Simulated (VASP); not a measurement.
## TiS2: equation of state with PBE

The system is TiS2.

```
Ti S
1.0
     2.96663   -1.71336    0.00000
     2.96663    1.71336    0.00000
    -1.90849    0.00000    8.51049
Ti S
1 2
Cartesian
  0.0000 0.0000 0.0000
  2.0475 0.0000 7.1082
  1.9772 0.0000 1.4023
```

The cell comes from a database or a generator and needn't be the stable form of this composition.

| Item | Value |
| --- | --- |
| Program | VASP 6.6.1 |
| Task | equation of state |
| Functional | PBE |
| Potentials or basis | VASP PAW PBE potentials, release 64 (Ti_sv, S) |
| Cutoff | 520 eV |
| k mesh | 9 × 9 × 3 |
| Occupations | fermi-dirac, width 0.05 eV |
| Spin | no spin polarisation |

- Equilibrium volume: 28.96 Å³/atom
- Bulk modulus at fixed shape and positions: 63 GPa
- Pressure derivative of the bulk modulus: 4.0

Energy against volume, from the lowest point:
```csv
volume (Å³/atom),energy (meV/atom)
27.108,26.10
27.685,11.91
28.262,3.39
28.839,0.00
29.415,1.26
29.992,6.73
30.569,16.01
```

All runs of the series together: 7.6 min on 1 thread of Intel(R) Xeon(R) 6975P-C (Granite Rapids) (shared host).

Caveat: the cell was scaled at fixed shape and fractional positions, which overstates the stiffness of a crystal with free parameters, most of all of layers and chains.
